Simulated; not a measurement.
# NiCl2 (R-3m): response to moved atoms and strain

How does NiCl2 (R-3m) push back when it is distorted? Each run changes the relaxed cell in one way.

Method: DFT PBEsol, scalar-relativistic, plane waves, PAW.

4 further runs of the same task are left out: 1 that didn't finish, 3 set aside as unsound or not needed.

### 1 The structure to begin with

The structure is trigonal, space group R-3m (No. 166). The conventional cell has a = 3.418 Å, b = 3.418 Å, c = 18.295 Å, α = 90.00°, β = 90.00°, γ = 120.00°. Around Ni (site symmetry -3m) lie 6 Cl at 2.36 Å. Cl (site symmetry 3m) is surrounded by 3 Ni at 2.36 Å.

Coordinates:

```
Ni Cl
1.0
     2.96055   -1.70881    0.00169
     2.96055    1.70881    0.00169
    -1.97976    0.00000    6.09732
Ni Cl
1 2
Cartesian
  0.0000 0.0000 0.0000
  -0.0049 0.0000 4.8125
  3.9463 0.0000 1.2882
```

An earlier run at PBEsol left this cell at 20.568 Å³/atom and 0.02 GPa (10×10×6 mesh).

The changes: atom 2 (Cl) moved 0.05 Å along x; strain e3 = -0.01, atoms carried along.

### 2 Atom 2 (Cl) moved 0.05 Å along x

Contents of input.yaml:

```yaml
crystal:
  lattice:
    - [2.960552317, -1.7088100738, 0.001687242]
    - [2.960552317, 1.7088100738, 0.001687242]
    - [-1.9797568862, 0.0, 6.0973232308]
  atoms:
    - { symbol: Ni, position: [0.0, 0.0, 0.0], spin: 1.58 }
    - { symbol: Cl, position: [0.2714616787, 0.2714616787, 0.7891319948] }
    - { symbol: Cl, position: [0.7369811293, 0.7369811293, 0.2108633326] }
basis:
  ecutwfc: 420
  ecutrho_ratio: 4
kpoints:
  mp_grid: { grid: [10, 10, 6] }
hamiltonian:
  xc: pbesol
scf:
  occupations: { method: gaussian, width: 0.05 }
  lower_state_search: "off"
output:
  forces: true
  stress: true
  eigenvalues: true
  populations: true
magnetization:
  spin_polarized: true
checkpoint:
  read: start.run
  write: ck
  compress: false
  write_wavefunctions: false
  write_every: 100000
```

start.run holds the converged state of the cell before the atoms were moved.

The program printed:

```text
Warning: checkpoint.read: the run can stay near the saved state's solution: 1 site(s) moved relative to the saved geometry (max |Δs| = 8.443e-3 fractional); the SCF starts from the saved state under `checkpoint.density_extrapolation: transplant`, in force with no word given. A run without `checkpoint.read` takes nothing of the state. A lower free energy from it at the same positions (and U, V and field ramp, if any), with starting moments typed, shows a solution that this start missed, and an equal or higher one rules none out (checkpoint.read, Limitations, in the input reference)
Warning: RAYON_NUM_THREADS=4 ignored (pool sized by the plan → 4); use --threads N
Engine: dft, aarch64-unknown-linux-gnu
Pseudopotentials: kind: paw
Pseudopotential: Ni, paw, valence charge 18, recommended cutoff 420 eV (normal), Ni.paw
Pseudopotential: Cl, paw, valence charge 7, recommended cutoff 420 eV (normal), Cl.paw
Functional definition: PBEsol
  exchange = pbesol_x
  correlation = pbesol_c
Crystal: 3 atoms, lattice volume = 61.704 Å³
Basis set: ecut = 420 eV, 1203 PW (Γ), exchange–correlation on 48×48×90 points (8 copies of the dense FFT grid, shifted against one another)
Bands: 21, of which v1, the nominal top of the filled ones, is band 16 counted from 1 (15 counted from 0)
Symmetry: 2 space group operations
Space group: Cm (ITA 8), of the structure as read, at distance tolerance 4.0e-5 Å
Magnetic group: BNS 8.32 (UNI 39), of the structure as read, at distance tolerance 4.0e-5 Å
k-points: 172 of 600 (time reversal used)
Non-local potential: Ni, projectors of the file, l = 0: 3, l = 1: 2, l = 2: 3, l = 3: 1
Non-local potential: Cl, projectors of the file, l = 0: 2, l = 1: 2, l = 2: 2
PAW form: soft (Blöchl's): semilocal exchange-correlation on the pseudo side does not see the compensation charge
PAW frozen core: Ni, regenerated for the run's functional, and the local potential with it (the file was generated under x = pbe(κ = 0.804, μ = 0.2195149727645171), c = pbe(β = 0.06672455060314922))
PAW frozen core: Cl, regenerated for the run's functional, and the local potential with it (the file was generated under x = pbe(κ = 0.804, μ = 0.2195149727645171), c = pbe(β = 0.06672455060314922))
PAW one-centre angular grid: Ni, 590 points (default); XC on 64 Gauss nodes
PAW one-centre angular grid: Cl, 110 points (default); XC on 64 Gauss nodes
Initial density: read from a saved state, or passed on in memory by an earlier SCF of this step, an earlier step, the calling program or the single point that the run made first, carried with its atoms to this geometry
Starting moments: Σ|m| = 1.58 μB on 1 of 3 sites; this step starts from the density that it was given
Initial wavefunctions: pseudopotential atomic-orbital guess
Functional: x = pbesol(κ = 0.804, μ = 0.12345679012345678), c = pbesol(β = 0.046)
iter 1 solved again at ethr=3.10e-6 eV; its pass at ethr=3.10e-3 eV (dr2=9.93e-4 eV) is discarded
SCF iter   1: F=—  HF=-7928.413295 eV  |F-HF|=—  |Δ(HF+E_count)|=         —  Δρ=1.66e-3 (↑6.56e-4 ↓1.66e-3)  dr2=9.55e-4  dr2_m=3.15e-4  M=2.000 μB ∫|m|=2.054 μB  β_m=0.30  ethr=3.10e-6  ⟨swp⟩=2.8  Hψ=50906  notcnv=0
preconditioner: auto → none  [insulator: Δε(μ)=0.835 eV  Ē_g=11.197 eV  σ=0.050 eV  W_gap=1.00  n_scr=16 (ndim 8)  ℏωp=23.2 eV  f_vac=0.182  D(μ)=0.00/eV (n_scr^D=0)  ε∞_Penn≈5.3]
SCF iter   2: F=—  HF=-7928.413405 eV  |F-HF|=—  |Δ(HF+E_count)|=   1.10e-4  Δρ=1.18e-3 (↑4.42e-4 ↓1.18e-3)  dr2=4.17e-4  dr2_m=1.74e-4  M=2.000 μB ∫|m|=2.054 μB  β_m=0.63  ethr=2.99e-6  ⟨swp⟩=1.0  Hψ=7224  notcnv=0
SCF iter   3: F=—  HF=-7928.413634 eV  |F-HF|=—  |Δ(HF+E_count)|=   2.29e-4  Δρ=3.58e-4 (↑1.56e-4 ↓3.58e-4)  dr2=1.22e-4  dr2_m=9.94e-6  M=2.000 μB ∫|m|=2.054 μB  β_m=0.54  ethr=1.30e-6  ⟨swp⟩=2.3  Hψ=11597  notcnv=0
SCF iter   4: F=—  HF=-7928.413624 eV  |F-HF|=—  |Δ(HF+E_count)|=   9.28e-6  Δρ=2.65e-4 (↑1.13e-4 ↓2.65e-4)  dr2=6.09e-5  dr2_m=6.20e-6  M=2.000 μB ∫|m|=2.054 μB  β_m=0.46  ethr=3.83e-7  ⟨swp⟩=2.5  Hψ=11049  notcnv=0
SCF iter   5: F=—  HF=-7928.413621 eV  |F-HF|=—  |Δ(HF+E_count)|=   3.22e-6  Δρ=1.06e-4 (↑4.89e-5 ↓1.06e-4)  dr2=9.62e-6  dr2_m=1.34e-6  M=2.000 μB ∫|m|=2.054 μB  β_m=0.48  ethr=1.90e-7  ⟨swp⟩=1.2  Hψ=7677  notcnv=0
SCF iter   6: F=—  HF=-7928.413621 eV  |F-HF|=—  |Δ(HF+E_count)|=   3.94e-7  Δρ=3.50e-5 (↑1.57e-5 ↓3.50e-5)  dr2=6.51e-7  dr2_m=1.81e-7  M=2.000 μB ∫|m|=2.054 μB  β_m=0.50  ethr=3.01e-8  ⟨swp⟩=2.3  Hψ=9813  notcnv=0
iter 7 did not close the SCF: its close was put off for a magnetic moment that had not settled (scf_convergence_deferred on its scf_iter line)
SCF iter   7: F=-7928.413621 eV  HF=-7928.413621 eV  |F-HF|=1.36e-8  |Δ(HF+E_count)|=   9.90e-8  Δρ=1.08e-5 (↑2.67e-6 ↓1.08e-5)  dr2=1.68e-8  dr2_m=1.76e-8  M=2.000 μB ∫|m|=2.054 μB  β_m=0.63  ethr=3.13e-10  ⟨swp⟩=3.1  Hψ=28729  notcnv=0
SCF iter   8: F=-7928.413621 eV  HF=-7928.413621 eV  |F-HF|=1.05e-9  |Δ(HF+E_count)|=   2.37e-8  Δρ=2.30e-6 (↑1.05e-6 ↓2.30e-6)  dr2=6.92e-10  dr2_m=1.18e-9  M=2.000 μB ∫|m|=2.054 μB  ethr=5.25e-11  ⟨swp⟩=2.0  Hψ=21503  notcnv=0
SCF 1 converged in 8 iterations: F = -7928.413621 eV  dr2 = 6.92e-10
SCF converged after 8 iterations
Magnetization: 2.0000 μB (17.0000 up, 15.0000 down)
Absolute magnetization: 2.0538 μB (∫|ρ↑−ρ↓|, with the PAW one-centre terms)
Spin contamination: 0.0031 ħ² per cell (⟨S²⟩ above its minimum at these occupations)
Per-site moments (μB) at R_I (Å): [(1.4357872316842226, 0.9630538865867954), (0.22052981160073926, 0.9630538865867954), (0.22251739691490344, 0.9715041135483642)]
Free energy (F): -7928.413621 eV
Harris-Foulkes:  -7928.413621 eV  (|F-HF|=1.05e-9)
Internal energy: -7928.413621 eV  (E = F + TS)
E sigma→0 (E₀):  -7928.413621 eV
Fermi energy:    5.653166 eV
--- Per-component energies (eV) ---
  E_band       = -533.293386
  E_kinetic    = 600.149764
  E_local      = -6714.027228  (includes V_loc(G=0)·N_el)
  E_nonlocal   = 701.002974
  E_hartree    = 2875.680528
  E_xc         = -293.835524
  E_vxc        = -348.690543  (∫ρ·V_xc dr)
  E_paw        = -2881.817342  (= ΣΔE_a)
  E_vpaw       = -523.091609  (= ΣTr[D̂ρ^β])
  E_aug_tail   = 0.000643  (compensation charges beyond the density's cutoff)
  E_ewald      = -2215.921589
  E_core_change = 0.354153  (= ΣΔE_core)
  E_smearing   = -0.000000  (= −TS)
  E_closure    = -0.000000  (closes the sum)
  Σ components = -7928.413621   (vs F -7928.413621, Δ=0.00e0)
--- Forces (eV/Å), atoms counted from 1 ---
  atom   1  Ni     0.14605342    -0.00000000     0.01327575
  atom   2  Cl    -0.16933547     0.00000000    -0.01669355
  atom   3  Cl     0.02329285    -0.00000000     0.00341664
  max |Σ_I F_I| component: 1.08e-5 eV/Å
--- Stress (GPa, compression-positive) ---
       -0.111097       0.000000       0.637315
        0.000000       0.209563       0.000000
        0.637147       0.000000       0.094938
  P = ⅓ Tr σ = 0.0645 GPa (0.645 kbar)
--- Band table (eV; the first three rows and the last of 344) ---
  k-point 0 ↑: bands = ["-98.4475", "-58.9850", "-58.9760", "-58.9630", "-11.0099", "-9.8742", "-0.4204", "0.7436", "0.8028", "3.1324", "3.1373", "3.3068", "3.3661", "3.4355", "3.6999", "5.1508", "5.2128", "9.7486", "11.0893", "14.0629", "14.1590"]
  k-point 1 ↑: bands = ["-98.4475", "-58.9850", "-58.9760", "-58.9630", "-10.9963", "-9.8953", "-0.3235", "0.7455", "0.8043", "3.0792", "3.1354", "3.1365", "3.3587", "3.4298", "3.7409", "5.1559", "5.2193", "10.0045", "11.1158", "14.0859", "14.1903"]
  k-point 2 ↑: bands = ["-98.4475", "-58.9850", "-58.9760", "-58.9630", "-10.9675", "-9.9387", "-0.1015", "0.7493", "0.8074", "2.6702", "3.1320", "3.1347", "3.3441", "3.4169", "3.7734", "5.1661", "5.2322", "10.5939", "11.1653", "13.5971", "14.1618"]
  k-point 171 ↓: bands = ["-96.6450", "-57.2259", "-57.2245", "-57.2071", "-9.5522", "-9.4450", "-0.6112", "0.3517", "1.8684", "1.8903", "2.2874", "2.3370", "4.2345", "4.5296", "4.6308", "6.4679", "6.5897", "10.9825", "12.2775", "13.6954", "14.3548"]
--- Löwdin populations: 3 sites ---
  site symbol       q [e]    m [muB]
     0     Ni     17.1181     1.3686
     1     Cl      7.3440     0.3193
     2     Cl      7.3441     0.3194
  spilling = 0.006058 (of n_electrons = 32.000000)
```

Run time: 23 s. Hardware: 4 threads of an Arm CPU, shared host; peak memory 0.68 GiB.

Result: volume 20.568 Å³/atom, pressure 0.06 GPa, mesh gap 0.83 eV, moments in the atoms' spheres Ni 1.44; Cl 0.22 μB.

Forces on the atoms, as numbers:

```tsv
atom	x (eV/Å)	y (eV/Å)	z (eV/Å)
Ni1	0.146	0.000	0.013
Cl2	-0.169	0.000	-0.017
Cl3	0.023	0.000	0.003
```

### 3 Strain e3 = -0.01, atoms carried along

Contents of input.yaml:

```yaml
crystal:
  lattice:
    - [2.960552317, -1.7088100738, 0.0016703696]
    - [2.960552317, 1.7088100738, 0.0016703696]
    - [-1.9797568862, 0.0, 6.0363499985]
  atoms:
    - { symbol: Ni, position: [0.0, 0.0, 0.0], spin: 1.58 }
    - { symbol: Cl, position: [0.2630188707, 0.2630188707, 0.7891366674] }
    - { symbol: Cl, position: [0.7369811293, 0.7369811293, 0.2108633326] }
basis:
  ecutwfc: 420
  ecutrho_ratio: 4
kpoints:
  mp_grid: { grid: [10, 10, 6] }
hamiltonian:
  xc: pbesol
scf:
  occupations: { method: gaussian, width: 0.05 }
output:
  forces: true
  stress: true
  eigenvalues: true
  populations: true
magnetization:
  spin_polarized: true
```

The program printed:

```text
Warning: RAYON_NUM_THREADS=4 ignored (pool sized by the plan → 4); use --threads N
[... 7 set-up lines as earlier in the session ...]
Crystal: 3 atoms, lattice volume = 61.087 Å³
Basis set: ecut = 420 eV, 1203 PW (Γ), exchange–correlation on 48×48×90 points (8 copies of the dense FFT grid, shifted against one another)
Bands: 21, of which v1, the nominal top of the filled ones, is band 16 counted from 1 (15 counted from 0)
Symmetry: 4 space group operations
Space group: C2/m (ITA 12), of the structure as read, at distance tolerance 3.9e-5 Å
Magnetic group: BNS 12.58 (UNI 65), of the structure as read, at distance tolerance 3.9e-5 Å
k-points: 172 of 600
[... 7 set-up lines as earlier in the session ...]
Initial density: superposition of atomic densities (chi_scale 0.1, normalization cell, long waves kept (reshape's long-wave potential 0.28 eV rms))
Starting moments: Σ|m| = 1.58 μB on 1 of 3 sites
[... 2 set-up lines as earlier in the session ...]
SCF iter   1: F=—  HF=-7929.479616 eV  |F-HF|=—  |Δ(HF+E_count)|=         —  Δρ=2.02e-1 (↑4.71e-2 ↓2.02e-1)  dr2=3.76e1  dr2_m=3.78e0  M=0.312 μB ∫|m|=0.313 μB  β_m=0.30  ethr=3.10e-3  ⟨swp⟩=5.9  Hψ=34413  notcnv=0
Mixer restart at iter 1: flushing history
preconditioner: auto → none  [metal: Δε(μ)=0.004 eV  Ē_g=11.124 eV  σ=0.050 eV  W_gap=0.04  n_scr=16 (ndim 8)  ℏωp=23.3 eV  f_vac=0.155  D(μ)=5.60/eV (n_scr^D=66)  sad-step TF]
SCF iter   2: F=—  HF=-7929.297493 eV  |F-HF|=—  |Δ(HF+E_count)|=   1.82e-1  Δρ=4.60e-2 (↑3.02e-2 ↓4.60e-2)  dr2=3.36e0  dr2_m=4.64e-1  M=2.000 μB ∫|m|=2.002 μB  β_m=0.30  ethr=3.10e-3  ⟨swp⟩=3.1  Hψ=20540  notcnv=0  defer=140
SCF iter   3: F=—  HF=-7928.636326 eV  |F-HF|=—  |Δ(HF+E_count)|=   6.61e-1  Δρ=4.41e-2 (↑1.68e-2 ↓4.41e-2)  dr2=2.35e-1  dr2_m=3.97e-1  M=2.000 μB ∫|m|=2.011 μB  β_m=0.38  ethr=3.10e-3  ⟨swp⟩=3.0  Hψ=14684  notcnv=0  defer=275
SCF iter   4: F=—  HF=-7928.258392 eV  |F-HF|=—  |Δ(HF+E_count)|=         —  Δρ=2.00e-2 (↑1.13e-2 ↓2.00e-2)  dr2=3.01e-2  dr2_m=1.16e-1  M=2.000 μB ∫|m|=2.024 μB  β_m=0.38  ethr=7.34e-4  ⟨swp⟩=2.1  Hψ=16608  notcnv=0  defer=299
Mixer restart at iter 4: flushing history
SCF iter   5: F=—  HF=-7928.335931 eV  |F-HF|=—  |Δ(HF+E_count)|=   7.75e-2  Δρ=1.41e-2 (↑7.56e-3 ↓1.41e-2)  dr2=1.13e-2  dr2_m=5.77e-2  M=2.000 μB ∫|m|=2.032 μB  β_m=0.69  ethr=9.40e-5  ⟨swp⟩=2.1  Hψ=10940  notcnv=0  defer=299
SCF iter   6: F=—  HF=-7928.433730 eV  |F-HF|=—  |Δ(HF+E_count)|=   9.78e-2  Δρ=5.96e-3 (↑5.36e-3 ↓5.96e-3)  dr2=8.48e-2  dr2_m=2.67e-4  M=2.000 μB ∫|m|=2.050 μB  β_m=0.54  ethr=3.54e-5  ⟨swp⟩=3.0  Hψ=15851  notcnv=0  defer=300
SCF iter   7: F=—  HF=-7928.419166 eV  |F-HF|=—  |Δ(HF+E_count)|=   1.46e-2  Δρ=5.13e-3 (↑1.67e-3 ↓5.13e-3)  dr2=2.22e-2  dr2_m=1.76e-3  M=2.000 μB ∫|m|=2.053 μB  β_m=0.47  ethr=3.54e-5  ⟨swp⟩=2.9  Hψ=17487  notcnv=0  defer=298
SCF iter   8: F=—  HF=-7928.416505 eV  |F-HF|=—  |Δ(HF+E_count)|=   2.66e-3  Δρ=1.26e-3 (↑3.01e-4 ↓1.26e-3)  dr2=1.68e-3  dr2_m=2.37e-4  M=2.000 μB ∫|m|=2.053 μB  β_m=0.47  ethr=3.54e-5  ⟨swp⟩=2.1  Hψ=10811  notcnv=0  defer=298
SCF iter   9: F=—  HF=-7928.416319 eV  |F-HF|=—  |Δ(HF+E_count)|=   1.86e-4  Δρ=2.75e-4 (↑1.47e-4 ↓2.75e-4)  dr2=1.54e-5  dr2_m=2.32e-5  M=2.000 μB ∫|m|=2.054 μB  β_m=0.58  ethr=5.26e-6  ⟨swp⟩=2.0  Hψ=9604  notcnv=0  defer=298
SCF iter  10: F=—  HF=-7928.416339 eV  |F-HF|=—  |Δ(HF+E_count)|=   1.98e-5  Δρ=7.75e-5 (↑7.75e-5 ↓3.99e-5)  dr2=2.80e-6  dr2_m=1.05e-6  M=2.000 μB ∫|m|=2.054 μB  β_m=0.68  ethr=4.81e-8  ⟨swp⟩=2.0  Hψ=10665  notcnv=0  defer=298
SCF iter  11: F=—  HF=-7928.416341 eV  |F-HF|=—  |Δ(HF+E_count)|=   2.00e-6  Δρ=1.25e-5 (↑1.11e-5 ↓1.25e-5)  dr2=3.88e-8  dr2_m=7.30e-8  M=2.000 μB ∫|m|=2.054 μB  β_m=0.76  ethr=8.75e-9  ⟨swp⟩=2.0  Hψ=11073  notcnv=0  defer=298
SCF iter  12: F=—  HF=-7928.416341 eV  |F-HF|=—  |Δ(HF+E_count)|=   4.15e-8  Δρ=2.50e-6 (↑9.34e-7 ↓2.50e-6)  dr2=2.87e-9  dr2_m=1.53e-9  M=2.000 μB ∫|m|=2.054 μB  β_m=0.83  ethr=1.21e-10  ⟨swp⟩=2.1  Hψ=11020  notcnv=0  defer=298
SCF iter  13: F=-7928.416341 eV  HF=-7928.416341 eV  |F-HF|=3.64e-12  |Δ(HF+E_count)|=   1.01e-9  Δρ=1.86e-7 (↑1.51e-7 ↓1.86e-7)  dr2=3.28e-11  dr2_m=5.58e-12  M=2.000 μB ∫|m|=2.054 μB  ethr=8.98e-12  ⟨swp⟩=5.3  Hψ=27614  notcnv=0
SCF 1 converged in 13 iterations: F = -7928.416341 eV  dr2 = 3.28e-11
SCF converged after 13 iterations
Magnetization: 2.0000 μB (17.0000 up, 15.0000 down)
Absolute magnetization: 2.0536 μB (∫|ρ↑−ρ↓|, with the PAW one-centre terms)
Spin contamination: 0.0031 ħ² per cell (⟨S²⟩ above its minimum at these occupations)
Per-site moments (μB) at R_I (Å): [(1.4334257070277505, 0.9686154754649747), (0.2230716330141659, 0.9686154754649747), (0.22307163301416577, 0.9686154754649747)]
Free energy (F): -7928.416341 eV
Harris-Foulkes:  -7928.416341 eV  (|F-HF|=3.64e-12)
Internal energy: -7928.416341 eV  (E = F + TS)
E sigma→0 (E₀):  -7928.416341 eV
Fermi energy:    5.788747 eV
--- Per-component energies (eV) ---
  E_band       = -529.813373
  E_kinetic    = 600.505716
  E_local      = -6673.435891  (includes V_loc(G=0)·N_el)
  E_nonlocal   = 700.930101
  E_hartree    = 2857.026673
  E_xc         = -293.998286
  E_vxc        = -348.909422  (∫ρ·V_xc dr)
  E_paw        = -2881.750798  (= ΣΔE_a)
  E_vpaw       = -522.958432  (= ΣTr[D̂ρ^β])
  E_aug_tail   = 0.000638  (compensation charges beyond the density's cutoff)
  E_ewald      = -2238.048648
  E_core_change = 0.354153  (= ΣΔE_core)
  E_smearing   = -0.000000  (= −TS)
  E_closure    = -0.000000  (closes the sum)
  Σ components = -7928.416341   (vs F -7928.416341, Δ=0.00e0)
--- Forces (eV/Å), atoms counted from 1 ---
  atom   1  Ni     0.00000000     0.00000000     0.00000000
  atom   2  Cl    -0.00193945     0.00000000    -0.11333423
  atom   3  Cl     0.00193945     0.00000000     0.11333423
  max |Σ_I F_I| component: 2.17e-19 eV/Å
--- Stress (GPa, compression-positive) ---
        0.434754       0.000000       0.013487
        0.000000       0.460381       0.000000
        0.013487       0.000000       0.812244
  P = ⅓ Tr σ = 0.5691 GPa (5.691 kbar)
--- Band table (eV; the first three rows and the last of 344) ---
  k-point 0 ↑: bands = ["-98.3249", "-58.8618", "-58.8617", "-58.8336", "-10.9376", "-9.7551", "-0.3285", "0.8422", "0.8428", "3.2650", "3.2659", "3.4620", "3.4855", "3.4859", "3.8312", "5.3220", "5.3238", "9.9121", "11.1818", "14.1813", "14.1869"]
  k-point 1 ↑: bands = ["-98.3249", "-58.8618", "-58.8617", "-58.8336", "-10.9230", "-9.7779", "-0.2264", "0.8442", "0.8447", "3.2268", "3.2648", "3.2657", "3.4773", "3.4777", "3.8760", "5.3284", "5.3301", "10.1730", "11.2118", "14.2142", "14.2199"]
  k-point 2 ↑: bands = ["-98.3249", "-58.8618", "-58.8617", "-58.8336", "-10.8922", "-9.8250", "0.0085", "0.8480", "0.8486", "2.7969", "3.2644", "3.2653", "3.4609", "3.4612", "3.9092", "5.3410", "5.3427", "10.7719", "11.2707", "13.7817", "14.2831"]
  k-point 171 ↓: bands = ["-96.5248", "-57.1085", "-57.1056", "-57.0844", "-9.4847", "-9.3185", "-0.5624", "0.4712", "2.0018", "2.0315", "2.3702", "2.3801", "4.3554", "4.6420", "4.7250", "6.6271", "6.6949", "11.1429", "12.4145", "13.9910", "14.4204"]
--- Löwdin populations: 3 sites ---
  site symbol       q [e]    m [muB]
     0     Ni     17.1202     1.3644
     1     Cl      7.3422     0.3214
     2     Cl      7.3422     0.3214
  spilling = 0.006104 (of n_electrons = 32.000000)
```

Run time: 18 s. Hardware: 4 threads of an Arm CPU, shared host; peak memory 0.6 GiB.

Read off: volume 20.362 Å³/atom, pressure 0.57 GPa, gap on the mesh 0.88 eV, moments in the atoms' spheres Ni 1.43; Cl 0.22 μB.

Forces on the atoms, as numbers:

```tsv
atom	x (eV/Å)	y (eV/Å)	z (eV/Å)
Cl2	-0.002	0.000	-0.113
Cl3	0.002	0.000	0.113
```

### 4 Results

| change | change of free energy (meV/atom) | largest force (eV/Å) | largest change of stress (GPa) |
| --- | --- | --- | --- |
| atom 2 (Cl) moved 0.05 Å along x | 1.45 | 0.170 | 0.62 |
| strain e3 = -0.01, atoms carried along | 0.54 | 0.113 | 0.77 |

Moving atom 2 by 0.05 Å meets a restoring force of 0.168 eV/Å along the move, a force constant of about 3.4 eV/Å². The strain e3 = -0.01 changes that stress component by +0.77 GPa (compression positive), a ratio of 77 GPa; that is a secant over a finite strain with the atoms carried along, not the elastic constant. No change lowers the energy by more than 0.5 meV/atom; other distortions weren't tried. No dispersion term is included, so distances between weakly bound layers or units are the least certain numbers.
